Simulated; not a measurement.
**What DFT gives for AlAgS$_{2}$**

```
Ag Al S
1.0
     3.50181    0.00000    0.00000
    -1.75090    3.03266    0.00000
     0.00000    0.00000    6.84354
Ag Al S
1 1 2
Direct
  0.33330 0.66670 0.54500
  0.00000 0.00000 0.00000
  0.33330 0.66670 0.18600
  0.66670 0.33330 0.81400
```

Single point with PBE, no spin polarisation. Cutoff 420 eV, PAW datasets, 8×8×4 Γ-centred k mesh, gaussian filling (width 0.0195 eV).

(1) Which atom feels the largest force, and which way?

(2) Which element gives electrons and which takes them?

(3) Which orbitals make up the band edges?

(4) What does the stress say?

(5) What is the band gap?

Origin: a database entry at a rescaled volume.

## Answers

(1) The largest is on S4: 1.04 eV/Å, components (0.00, 0.00, -1.04). It makes 122° with the line to a nearest neighbour, Al2 at 2.39 Å.

(2) Bader charges in e: Al +2.30, Ag +0.39, S -1.34. In the mean Al gives up most and S takes most.

(3) Within 0.7 eV of the edges, the states project mainly on S p (76 %) and Ag d (17 %) below the gap and on Ag s (28 %), Al s (27 %) and S p (15 %) above it.

(4) The pressure is 3.2 GPa (compression positive), so with the atoms held at these fractions the cell would first expand; the forces are large, so a full relaxation may end otherwise.

(5) The gap is 1.78 eV, indirect (the least direct gap found is 1.88 eV).

Timing: the run behind this (4 atoms in its input) took 35 s (wall time) on one thread (processor not recorded). The program was a development build.
